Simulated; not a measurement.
# TiS2 (P-3m1): equation of state

How stiff is TiS2 in PBE, and what volume does it want? The cell is scaled to several volumes.

All numbers are computed with an electronic-structure code; they aren't measurements. Logs are shortened: lines on timing, memory, paths and dates and some standing lists are left out, and cuts for length are marked.

**1. The structure**

The structure is trigonal, space group P-3m1 (No. 164). The conventional cell has a = 3.412 Å, b = 3.412 Å, c = 5.695 Å, α = 90.00°, β = 90.00°, γ = 120.00°. Ti (site symmetry -3m) has 6 S at 2.43 Å as nearest neighbours. S (site symmetry 3m) is surrounded by 3 Ti at 2.43 Å.

**2. Equation of state, PBE**

Potentials or basis: all-electron LAPW, scalar-relativistic.

No new run: the results of the series are fitted here.

Results:

```yaml
Equilibrium_volume: 19.22 Å³/atom
Bulk_modulus_at_fixed_shape_and_positions: 96 GPa
Pressure_derivative_of_the_bulk_modulus: 4.0
```

Energy against volume, from the lowest point:
```
volume (Å³/atom)  energy (meV/atom)
          17.991              26.00
          18.374              11.84
          18.756               3.35
          19.139               0.00
          19.522               1.30
          19.905               6.81
          20.287              16.13
```

Caveat: the cell was scaled at fixed shape and fractional positions, which overstates the stiffness of a crystal with free parameters, most of all of layers and chains.

A run of the PBE equation of state behind this (3 atoms in its input) needed 59 s on 2 threads of AMD EPYC 7R13 (Zen 3). The host was shared with other jobs. The program was a development build.
